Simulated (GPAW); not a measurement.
# ZnS (Wurtzite-2H) (P6_3mc) in GPAW: notebook

The runs below take ZnS (Wurtzite-2H) through relaxation of cell and atoms, with BLYP+D4, BLYP, BLYP+D3(BJ), rSCAN+D3(BJ).

Program: GPAW 26.7.0. These are calculated values, not measurements. Logs are shortened: lines on timing, memory, paths and dates and some standing lists are left out, and cuts for length are marked. The log counts tension as positive stress, the text compression.

## 1. Starting point

It takes space group P6_3mc (No. 186, hexagonal). The conventional cell has a = 3.811 Å, b = 3.811 Å, c = 6.234 Å, α = 90.00°, β = 90.00°, γ = 120.00°. Around Zn (site symmetry 3m) lie 4 S at 2.31 to 2.40 Å. Around S (site symmetry 3m) lie 4 Zn at 2.31 to 2.40 Å.

## 2. Relaxation of cell and atoms, BLYP+D4, target pressure 10 GPa, at which the enthalpy is minimised

File run.py:

```python
from ase.calculators.mixing import SumCalculator
from ase.filters import FrechetCellFilter
from ase.io import read, write
from ase.optimize import BFGS
from ase.units import GPa
from dftd4.ase import DFTD4
from gpaw import GPAW, PW, setup_paths

setup_paths.insert(0, '.')

atoms = read('ZnS.xyz')

calc = GPAW(mode=PW(600),
            xc='BLYP',
            kpts={'size': (6, 6, 3), 'gamma': True},
            occupations={'name': 'fermi-dirac', 'width': 0.05},
            nbands=31,
            convergence={'density': 1e-05, 'energy': 1e-05},
            eigensolver='davidson',
            maxiter=150,
            txt='gpaw.txt')
atoms.calc = SumCalculator([calc, DFTD4(method='blyp')])
opt = BFGS(FrechetCellFilter(atoms, scalar_pressure=10 * GPa), trajectory='relax.traj', logfile='-')
done = opt.run(fmax=0.05, steps=40)
calc.write('gs.gpw')
write('result.traj', atoms)
print('Converged:', done)
print('Cell:', atoms.cell.cellpar().round(4))
print('Volume:', round(atoms.get_volume(), 4))
print(atoms.get_scaled_positions().round(5))
```

File ZnS.xyz:

```xyz
4
Lattice="3.8110000000 0.0000000000 0.0000000000 -1.9055000000 3.3004228138 0.0000000000 0.0000000000 0.0000000000 6.2340000000" Properties=species:S:1:pos:R:3 pbc="T T T"
Zn     1.9055000002      1.1001409378      3.1170000000
Zn    -0.0000000002      2.2002818760      0.0000000000
S      1.9055000002      1.1001409378      5.5170900000
S     -0.0000000002      2.2002818760      2.4000900000
```

Potentials or basis: PAW data sets generated in the run's folder for this functional, pw.

Run with:

```bash
$ gpaw-setup -f BLYP S Zn
$ OMP_NUM_THREADS=1 python run.py
```

gpaw.txt:

```text
__  _  _
 | _ |_)|_||  |
 |__||  | ||/\| - 26.7.0

Input parameters:
  mode=PW(ecut=600.0),
  convergence={'density': 1e-05, 'energy': 1e-05},
  eigensolver=Davidson(niter=2),
  kpts=MonkhorstPack(size=(6, 6, 3), gamma=True),
  maxiter=150,
  nbands=31,
  occupations=Occupations(name='fermi-dirac', width=0.05),
  xc=XC(name='BLYP')

Diagonalizing LCAO Hamiltonian
Converting LCAO to pw mode

            S

            Zn
        S

        Zn

Atoms  # Å, Bohr magnetons
|   | symbol |         x |        y |        z |    initial magnetic moments |
|---|--------|-----------|----------|----------|-----------------------------|
| 0 |     Zn |  1.905500 | 1.100141 | 3.117000 | ( 0.0000,  0.0000,  0.0000) |
| 1 |     Zn | -0.000000 | 2.200282 | 0.000000 | ( 0.0000,  0.0000,  0.0000) |
| 2 |      S |  1.905500 | 1.100141 | 5.517090 | ( 0.0000,  0.0000,  0.0000) |
| 3 |      S | -0.000000 | 2.200282 | 2.400090 | ( 0.0000,  0.0000,  0.0000) |

Unit cell  # Å
| periodic |         x |        y |        z |  lengths |     angles |
|----------|-----------|----------|----------|----------|------------|
|      yes |  3.811000 | 0.000000 | 0.000000 | 3.811000 |  90.000000 |
|      yes | -1.905500 | 3.300423 | 0.000000 | 3.811000 |  90.000000 |
|      yes |  0.000000 | 0.000000 | 6.234000 | 6.234000 | 120.000000 |

Number of symmetries: 6
Symmetry operations  # r_c * U_cc + t_c -> r_c
|   | kind |            matrix            |
|---|------|------------------------------|
| 0 |  σ   |  1, 1, 0,  0,-1, 0,  0, 0, 1 |
| 1 |  E   |  1, 0, 0,  0, 1, 0,  0, 0, 1 |
| 2 |  C3  |  0, 1, 0, -1,-1, 0,  0, 0, 1 |
| 3 |  σ   |  0,-1, 0, -1, 0, 0,  0, 0, 1 |
| 4 |  σ   | -1, 0, 0,  1, 1, 0,  0, 0, 1 |
| 5 |  C3  | -1,-1, 0,  1, 0, 0,  0, 0, 1 |

BZ-sampling:
  Number of BZ points: 108
  Number of IBZ points: 17
[... 119 lines left out ...]
xc functional:
  name: BLYP with 2 nearest neighbor stencil

convergence criteria:
- Maximum integral of absolute [dens]ity change: 1e-05 electrons / valence electron
- Maximum [total energy] change in last 3 cyles: 1e-05 eV / valence electron
- Maximum integral of absolute [eigenst]ate change: 4e-08 eV^2 / valence electron
maximum number of iterations: 150

SCF iterations
|iter     | |      energy | eigst |  dens |
|---------|-|-------------|-------|-------|
|iter:   1| |  -12.310440 | +0.21 |       |
|iter:   2| |  -12.214728 | -0.63 | -1.16 |
|iter:   3| |  -11.907923 | -0.94 | -1.19 |
|iter:   4| |  -11.573046 | -1.42 | -1.65 |
|iter:   5| |  -11.558048 | -3.00 | -1.97 |
|iter:   6| |  -11.559425 | -3.43 | -2.36 |
|iter:   7| |  -11.559107 | -4.60 | -2.98 |
|iter:   8| |  -11.559090c| -5.15 | -3.38 |
|iter:   9| |  -11.559096c| -6.15 | -3.93 |
|iter:  10| |  -11.559096c| -7.16 | -4.52 |
|iter:  11| |  -11.559096c| -7.74c| -4.86 |
|iter:  12| |  -11.559096c| -8.65c| -5.36c|

Converged in 12 steps
Energy contributions relative to reference atoms: (reference = -119468.370463)

Energy contributions:
  Kinetic:          35.204807
  Coulomb:         -30.074333
  Zero:              0.095383
  External:          0.000000
  Xc:              -16.784953
  Entropy:          -0.000000
  Spinorbit:         0.000000
  ----------------------------
  Free energy:     -11.559096
  Extrapolated:    -11.559096
[... 275 lines left out ...]
Stress tensor  # eV/Ang^3
|         x |         y |         z |
|-----------|-----------|-----------|
| -0.044737 | -0.000000 |  0.000000 |
| -0.000000 | -0.044737 | -0.000000 |
|  0.000000 | -0.000000 | -0.034786 |

Forces  # eV/Ang
|        x |        y |        z |
|----------|----------|----------|
| -0.00000 |  0.00000 |  0.29671 |  # Zn   0
|  0.00000 | -0.00000 |  0.29625 |  # Zn   1
|  0.00000 |  0.00000 | -0.29720 |  # S    2
|  0.00000 |  0.00000 | -0.29592 |  # S    3

Diagonalizing LCAO Hamiltonian
Converting LCAO to pw mode

           S

        S  Zn

        Zn

Atoms  # Å, Bohr magnetons
|   | symbol |         x |        y |        z |    initial magnetic moments |
|---|--------|-----------|----------|----------|-----------------------------|
| 0 |     Zn |  1.833978 | 1.058848 | 3.022782 | ( 0.0000,  0.0000,  0.0000) |
| 1 |     Zn | -0.000000 | 2.117696 | 0.043037 | ( 0.0000,  0.0000,  0.0000) |
| 2 |      S |  1.833978 | 1.058848 | 5.230882 | ( 0.0000,  0.0000,  0.0000) |
| 3 |      S | -0.000000 | 2.117696 | 2.251362 | ( 0.0000,  0.0000,  0.0000) |

Unit cell  # Å
| periodic |         x |         y |         z |  lengths |     angles |
|----------|-----------|-----------|-----------|----------|------------|
|      yes |  3.667957 | -0.000000 | -0.000000 | 3.667957 |  90.000000 |
|      yes | -1.833978 |  3.176544 |  0.000000 | 3.667957 |  90.000000 |
|      yes | -0.000000 |  0.000000 |  5.959370 | 5.959370 | 120.000000 |
[... 130 lines left out ...]
xc functional:
  name: BLYP with 2 nearest neighbor stencil

convergence criteria:
- Maximum integral of absolute [dens]ity change: 1e-05 electrons / valence electron
- Maximum [total energy] change in last 3 cyles: 1e-05 eV / valence electron
- Maximum integral of absolute [eigenst]ate change: 4e-08 eV^2 / valence electron
maximum number of iterations: 150

SCF iterations
|iter     | |      energy | eigst |  dens |
|---------|-|-------------|-------|-------|
|iter:   1| |  -11.669571 | +0.34 |       |
|iter:   2| |  -11.624151 | -0.43 | -1.17 |
|iter:   3| |  -11.967445 | -0.71 | -1.20 |
|iter:   4| |  -10.946063 | -1.03 | -1.49 |
|iter:   5| |  -10.929685 | -2.97 | -1.89 |
|iter:   6| |  -10.931584 | -3.23 | -2.30 |
|iter:   7| |  -10.930999 | -4.47 | -2.93 |
|iter:   8| |  -10.930910 | -4.72 | -3.25 |
|iter:   9| |  -10.930913c| -6.13 | -4.00 |
|iter:  10| |  -10.930913c| -7.11 | -4.64 |
|iter:  11| |  -10.930913c| -8.02c| -4.93 |
|iter:  12| |  -10.930913c| -8.45c| -5.34c|

Converged in 12 steps
Energy contributions relative to reference atoms: (reference = -119468.370463)

Energy contributions:
  Kinetic:          52.068872
  Coulomb:         -43.056457
  Zero:              0.030633
  External:          0.000000
  Xc:              -19.973961
  Entropy:          -0.000000
  Spinorbit:         0.000000
  ----------------------------
  Free energy:     -10.930913
  Extrapolated:    -10.930913
[... 912 lines left out ...]
xc functional:
  name: BLYP with 2 nearest neighbor stencil

convergence criteria:
- Maximum integral of absolute [dens]ity change: 1e-05 electrons / valence electron
- Maximum [total energy] change in last 3 cyles: 1e-05 eV / valence electron
- Maximum integral of absolute [eigenst]ate change: 4e-08 eV^2 / valence electron
maximum number of iterations: 150

SCF iterations
|iter     | |      energy | eigst |  dens |
|---------|-|-------------|-------|-------|
|iter:   1| |  -11.040559 |       |       |
|iter:   2| |  -11.040621 | -3.47 | -3.02 |
|iter:   3| |-30257404892.578346 |+15.70 | -3.01 |
|iter:   4| |   36.398363 | +2.34 | +0.79 |
|iter:   5| |   -7.618464 | +1.40 | -0.78 |
|iter:   6| |  -10.337812 | +0.71 | -1.49 |
|iter:   7| |  -10.907656 | -0.04 | -2.05 |
|iter:   8| |  -11.015924 | -0.75 | -2.42 |
|iter:   9| |  -11.037786 | -1.77 | -3.20 |
|iter:  10| |  -11.039899 | -2.47 | -3.20 |
|iter:  11| |  -11.040273 | -3.24 | -3.21 |
|iter:  12| |  -11.040300 | -3.98 | -3.38 |
|iter:  13| |  -11.040304c| -4.82 | -3.73 |
|iter:  14| |  -11.040305c| -5.90 | -3.99 |
|iter:  15| |  -11.040305c| -6.74 | -4.23 |
|iter:  16| |  -11.040305c| -7.40c| -4.59 |
|iter:  17| |  -11.040305c| -7.61c| -4.95 |
|iter:  18| |  -11.040305c| -8.62c| -5.35c|

Converged in 18 steps
Energy contributions relative to reference atoms: (reference = -119468.370463)
[... 40 lines left out ...]
Gap: 2.736 eV
Transition (v -> c):
  (s=0, k=0, n=17, [0.00, 0.00, 0.00]) -> (s=0, k=0, n=18, [0.00, 0.00, 0.00])
No difference between direct/indirect transitions

Stress tensor  # eV/Ang^3
|         x |         y |         z |
|-----------|-----------|-----------|
| -0.103932 | -0.000000 | -0.000000 |
| -0.000000 | -0.103932 |  0.000000 |
| -0.000000 |  0.000000 | -0.108517 |

Forces  # eV/Ang
|       x |        y |        z |
|---------|----------|----------|
| 0.00000 | -0.00000 |  0.02757 |  # Zn   0
| 0.00000 | -0.00000 |  0.02716 |  # Zn   1
| 0.00001 | -0.00001 | -0.02845 |  # S    2
| 0.00000 | -0.00000 | -0.02792 |  # S    3

Interpolating wave functions to new cell

           S

        S  Zn

        Zn

Atoms  # Å, Bohr magnetons
|   | symbol |        x |        y |        z |    initial magnetic moments |
|---|--------|----------|----------|----------|-----------------------------|
| 0 |     Zn | 1.835927 | 1.059973 | 3.043874 | ( 0.0000,  0.0000,  0.0000) |
| 1 |     Zn | 0.000000 | 2.119946 | 0.031439 | ( 0.0000,  0.0000,  0.0000) |
| 2 |      S | 1.835927 | 1.059973 | 5.300607 | ( 0.0000,  0.0000,  0.0000) |
| 3 |      S | 0.000000 | 2.119946 | 2.288114 | ( 0.0000,  0.0000,  0.0000) |
[... 913 lines left out ...]
Stress tensor  # eV/Ang^3
|         x |         y |         z |
|-----------|-----------|-----------|
| -0.104252 | -0.000000 | -0.000000 |
| -0.000000 | -0.104252 |  0.000000 |
| -0.000000 |  0.000000 | -0.101688 |

Forces  # eV/Ang
|        x |        y |        z |
|----------|----------|----------|
|  0.00000 | -0.00000 |  0.01627 |  # Zn   0
|  0.00000 | -0.00000 |  0.01609 |  # Zn   1
| -0.00000 |  0.00000 | -0.01723 |  # S    2
| -0.00000 |  0.00000 | -0.01586 |  # S    3

# Writing to gs.gpw (mode='')
```

Wall time 5 min (1 thread of Intel Xeon Platinum 8488C (Sapphire Rapids), shared host); peak memory 0.33 GiB.

What came out:

```
Free energy                                            : -13.6857 eV
Relaxed volume                                         : 17.61 Å³/atom
Relaxed cell                                           : a = 3.662 Å, b = 3.662 Å, c = 6.066 Å, α = 90.00°, β = 90.00°, γ = 120.00°
Space group after relaxing (to 0.05 Å)                 : P6_3mc (No. 186)
Energy change on relaxing (the enthalpy is what falls) : +50.2 meV/atom
Ionic steps                                            : 11
Pressure after relaxing                                : 9.9 GPa
Largest force after relaxing                           : 0.028 eV/Å
Band gap on the k mesh                                 : 2.68 eV, direct
Dispersion energy per atom                             : -0.657 eV
```

Forces in eV/Å, atoms in the order of the input:
```
Zn   0.000  0.000  0.027
Zn   0.000  0.000  0.027
S    0.000  0.000 -0.028
S    0.000  0.000 -0.026
```

Stress tensor (GPa, compression positive):
```
10.03  0.00  0.00
 0.00 10.03  0.00
 0.00  0.00  9.72
```

The path:
```csv
step,energy change (eV),largest force (eV/Å),pressure (GPa),volume (Å³)
1,0.0000,0.3338,0.10,78.41
2,-0.0025,0.3029,1.05,77.40
3,0.2852,0.2962,11.82,69.44
4,0.1760,0.0583,9.20,70.95
5,0.1904,0.0500,9.61,70.70
6,0.2119,0.0096,10.20,70.33
7,0.2127,0.0388,10.23,70.31
8,0.2096,0.0630,10.16,70.35
9,0.2054,0.0741,10.06,70.41
10,0.2010,0.0611,9.94,70.46
11,0.2008,0.0278,9.93,70.46
```

Final structure:
```xyz
4
Lattice="3.6622 0.0000 0.0000 -1.8311 3.1716 0.0000 0.0000 0.0000 6.0662" Properties=species:S:1:pos:R:3 pbc="T T T"
Zn    1.8311    1.0572    3.0735
Zn    0.0000    2.1144    0.0403
S     1.8311    1.0572    5.3283
S     0.0000    2.1144    2.2951
```

Levels at points of the mesh, in eV from the valence-band top:
```csv
k point,band 15,band 16,band 17,band 18,band 19,band 20,band 21,band 22
"(0.00, 0.00, 0.00)",-1.04,-0.16,0.00,0.00,2.68,3.39,6.26,6.26
"(0.50, 0.00, 0.00)",-3.80,-2.61,-2.03,-1.04,3.66,4.48,5.06,6.83
"(0.50, 0.50, 0.00)",-3.80,-2.61,-2.03,-1.04,3.66,4.48,5.06,6.83
```

Caveat: the real-space grid changes only in steps as the cell moves.

## 3. Relaxation of cell and atoms, BLYP

File run.py:

```python
from ase.filters import FrechetCellFilter
from ase.io import read, write
from ase.optimize import BFGS
from gpaw import GPAW, PW, setup_paths

setup_paths.insert(0, '.')

atoms = read('ZnS.cif')

calc = GPAW(mode=PW(600),
            xc='BLYP',
            kpts={'size': (6, 6, 3), 'gamma': True},
            occupations={'name': 'fermi-dirac', 'width': 0.05},
            nbands=31,
            convergence={'density': 1e-06, 'energy': 1e-06, 'eigenstates': 1e-10},
            eigensolver='davidson',
            maxiter=150,
            txt='gpaw.txt')
atoms.calc = calc
opt = BFGS(FrechetCellFilter(atoms), trajectory='relax.traj', logfile='-')
done = opt.run(fmax=0.02, steps=40)
calc.write('gs.gpw')
write('result.traj', atoms)
print('Converged:', done)
print('Cell:', atoms.cell.cellpar().round(4))
print('Volume:', round(atoms.get_volume(), 4))
print(atoms.get_scaled_positions().round(5))
```

File ZnS.cif:

```cif
data_ZnS
_cell_length_a 3.81100000
_cell_length_b 3.81100000
_cell_length_c 6.23400000
_cell_angle_alpha 90.00000000
_cell_angle_beta 90.00000000
_cell_angle_gamma 120.00000000
_space_group_name_H-M_alt 'P1'
_space_group_name_Hall 'P 1'
_space_group_IT_number 1
loop_
_space_group_symop_operation_xyz
'x,y,z'
loop_
_atom_site_label
_atom_site_type_symbol
_atom_site_symmetry_multiplicity
_atom_site_Wyckoff_symbol
_atom_site_fract_x
_atom_site_fract_y
_atom_site_fract_z
_atom_site_occupancy
Zn1 Zn 1 a 0.6666666667 0.3333333333 0.5000000000 1
Zn2 Zn 1 a 0.3333333333 0.6666666667 0.0000000000 1
S1 S 1 a 0.6666666667 0.3333333333 0.8850000000 1
S2 S 1 a 0.3333333333 0.6666666667 0.3850000000 1
```

Potentials or basis: PAW data sets generated in the run's folder for this functional, pw.

Run with:

```bash
$ gpaw-setup -f BLYP S Zn
$ OMP_NUM_THREADS=1 python run.py
```

gpaw.txt:

```text
__  _  _
 | _ |_)|_||  |
 |__||  | ||/\| - 26.7.0

Input parameters:
  mode=PW(ecut=600.0),
  convergence={'density': 1e-06, 'energy': 1e-06, 'eigenstates': 1e-10},
  eigensolver=Davidson(niter=2),
  kpts=MonkhorstPack(size=(6, 6, 3), gamma=True),
  maxiter=150,
  nbands=31,
  occupations=Occupations(name='fermi-dirac', width=0.05),
  xc=XC(name='BLYP')

Diagonalizing LCAO Hamiltonian
Converting LCAO to pw mode

            S

            Zn
        S

        Zn

Atoms  # Å, Bohr magnetons
|   | symbol |         x |        y |        z |    initial magnetic moments |
|---|--------|-----------|----------|----------|-----------------------------|
| 0 |     Zn |  1.905500 | 1.100141 | 3.117000 | ( 0.0000,  0.0000,  0.0000) |
| 1 |     Zn | -0.000000 | 2.200282 | 0.000000 | ( 0.0000,  0.0000,  0.0000) |
| 2 |      S |  1.905500 | 1.100141 | 5.517090 | ( 0.0000,  0.0000,  0.0000) |
| 3 |      S | -0.000000 | 2.200282 | 2.400090 | ( 0.0000,  0.0000,  0.0000) |

Unit cell  # Å
| periodic |         x |        y |        z |  lengths |     angles |
|----------|-----------|----------|----------|----------|------------|
|      yes |  3.811000 | 0.000000 | 0.000000 | 3.811000 |  90.000000 |
|      yes | -1.905500 | 3.300423 | 0.000000 | 3.811000 |  90.000000 |
[... 1455 lines left out ...]
Atoms  # Å, Bohr magnetons
|   | symbol |         x |        y |        z |    initial magnetic moments |
|---|--------|-----------|----------|----------|-----------------------------|
| 0 |     Zn |  1.955476 | 1.128994 | 3.227980 | ( 0.0000,  0.0000,  0.0000) |
| 1 |     Zn | -0.000000 | 2.257989 | 0.032059 | ( 0.0000,  0.0000,  0.0000) |
| 2 |      S |  1.955476 | 1.128994 | 5.624717 | ( 0.0000,  0.0000,  0.0000) |
| 3 |      S | -0.000000 | 2.257989 | 2.428797 | ( 0.0000,  0.0000,  0.0000) |

Unit cell  # Å
| periodic |         x |        y |         z |  lengths |     angles |
|----------|-----------|----------|-----------|----------|------------|
|      yes |  3.910951 | 0.000000 |  0.000000 | 3.910951 |  90.000000 |
|      yes | -1.955476 | 3.386983 | -0.000000 | 3.910951 |  90.000000 |
|      yes | -0.000000 | 0.000000 |  6.391841 | 6.391841 | 120.000000 |

Number of symmetries: 6
Symmetry operations  # r_c * U_cc + t_c -> r_c
|   | kind |            matrix            |
|---|------|------------------------------|
| 0 |  σ   |  1, 1, 0,  0,-1, 0,  0, 0, 1 |
| 1 |  E   |  1, 0, 0,  0, 1, 0,  0, 0, 1 |
| 2 |  C3  |  0, 1, 0, -1,-1, 0,  0, 0, 1 |
| 3 |  σ   |  0,-1, 0, -1, 0, 0,  0, 0, 1 |
| 4 |  σ   | -1, 0, 0,  1, 1, 0,  0, 0, 1 |
| 5 |  C3  | -1,-1, 0,  1, 0, 0,  0, 0, 1 |
[... 375 lines left out ...]
SCF iterations
|iter     | |      energy | eigst |  dens |
|---------|-|-------------|-------|-------|
|iter:   1| |  -11.680154 |       |       |
|iter:   2| |  -11.680306 | -3.31 | -2.86 |
|iter:   3| |  -11.681405 | -3.63 | -2.87 |
|iter:   4| |  -11.679827 | -3.82 | -2.87 |
|iter:   5| |  -11.679828 | -5.32 | -3.66 |
|iter:   6| |  -11.679827c| -6.37 | -3.96 |
|iter:   7| |  -11.679827c| -7.24 | -4.47 |
|iter:   8| |  -11.679827c| -8.31 | -5.09 |
|iter:   9| |  -11.679827c| -9.00 | -5.61 |
|iter:  10| |  -11.679827c| -9.84 | -6.19c|
|iter:  11| |  -11.679827c|-10.60c| -6.76c|

Converged in 11 steps
Energy contributions relative to reference atoms: (reference = -119468.370463)

Energy contributions:
  Kinetic:          26.408306
  Coulomb:         -23.250435
  Zero:              0.129687
  External:          0.000000
  Xc:              -14.967385
  Entropy:          -0.000000
  Spinorbit:         0.000000
  ----------------------------
  Free energy:     -11.679827
  Extrapolated:    -11.679827
[... 40 lines left out ...]
Forces  # eV/Ang
|        x |        y |        z |
|----------|----------|----------|
| -0.00000 |  0.00000 |  0.01038 |  # Zn   0
|  0.00000 | -0.00000 |  0.01038 |  # Zn   1
| -0.00000 |  0.00000 | -0.01037 |  # S    2
|  0.00000 | -0.00000 | -0.01036 |  # S    3

# Writing to gs.gpw (mode='')
```

Wall time 2.6 min (1 thread of Intel Xeon Platinum 8488C (Sapphire Rapids), shared host); peak memory 0.24 GiB.

What came out:

- Free energy: -11.6798 eV
- Relaxed volume: 21.15 Å³/atom
- Relaxed cell: a = 3.909 Å, b = 3.909 Å, c = 6.392 Å, α = 90.00°, β = 90.00°, γ = 120.00°
- Space group after relaxing (to 0.05 Å): P6_3mc (No. 186)
- Energy gained by relaxing: 30.2 meV/atom
- Ionic steps: 8
- Pressure after relaxing: 0.0 GPa
- Largest force after relaxing: 0.010 eV/Å
- Band gap on the k mesh: 1.84 eV, direct

Forces on the atoms (eV/Å):
```
Zn   0.000  0.000  0.010
Zn   0.000  0.000  0.010
S    0.000  0.000 -0.010
S    0.000  0.000 -0.010
```

The path:
```csv
step,energy change (eV),largest force (eV/Å),pressure (GPa),volume (Å³)
1,0.0000,0.3288,5.56,78.41
2,-0.0250,0.2758,4.91,78.98
3,-0.1138,0.0755,0.99,83.22
4,-0.1161,0.0920,0.57,83.76
5,-0.1183,0.0787,0.16,84.31
6,-0.1201,0.0389,-0.10,84.65
7,-0.1207,0.0021,-0.11,84.67
8,-0.1207,0.0104,-0.05,84.58
```

Final structure:
```
Zn S
1.0
     3.90888    0.00000    0.00000
    -1.95444    3.38519    0.00000
     0.00000    0.00000    6.39211
Zn S
2 2
Direct
  0.66667 0.33333 0.50484
  0.33333 0.66667 0.00484
  0.66667 0.33333 0.88016
  0.33333 0.66667 0.38016
```

Caveat: the real-space grid changes only in steps as the cell moves. BLYP gives volumes clearly too large for solids.

[end of part 1 of 2]
